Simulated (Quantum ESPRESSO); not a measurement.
TaTi under changes of volume

One of the cells (17.573 Å³/atom); the others are scaled copies at fixed shape and fractional positions:

```
Ta Ti
1.0
     1.63288   -2.29749    0.00000
     1.63288    2.29749    0.00000
     0.00000    0.00000    4.68413
Ta Ti
1 1
Direct
  0.00000 0.00000 0.00000
  0.50000 0.50000 0.50000
```

The cell comes from a database or a generator and needn't be the stable form of this composition.

```yaml
Program: Quantum ESPRESSO 7.5
Functional: PBEsol
Potentials_or_basis: GBRV 1.5 PBEsol
Cutoff: 762 eV
Density_cutoff: 6095 eV
k_mesh: 10 × 10 × 6
Occupations: fermi-dirac, width 0.05 eV
Spin: no spin polarisation
```

```csv
volume (Å³/atom),energy over the lowest point (meV/atom),pressure (GPa)
16.518,?,?
16.870,0.26,1.8
17.221,0.00,-1.4
17.573,6.49,-4.4
17.924,19.18,-7.1
18.276,37.54,-9.6
18.627,61.11,-11.9
```

Q: What does the run at 16.518 Å³/atom give?

A: Energy over the lowest point 7.87 meV/atom; pressure 5.3 GPa.

Worked out: A Birch-Murnaghan fit of order 3 (a polynomial in V^(-2/3)) to the other rows has its minimum at 17.06 Å³/atom with B0 = V·E''(V) = 155 GPa and B' = 3.2 at fixed shape and positions, which overstates the stiffness. It gives 7.88 meV/atom at 16.518 Å³/atom, against the run's 7.87, and -dE/dV = 5.2 GPa, against 5.3.

Energies are extrapolated to zero smearing.

Cost: 7 timed runs behind this (PBEsol single point; inputs of 2 atoms) needed 17 to 27 s of wall time each (median 20 s), on 2 MPI ranks of AMD EPYC 9R45 (Zen 5). Launch command: `OMP_NUM_THREADS=1 mpirun -n 2 pw.x -nk 2 -in pw.in > pw.out`. The hosts were shared with other jobs, which can slow a run.
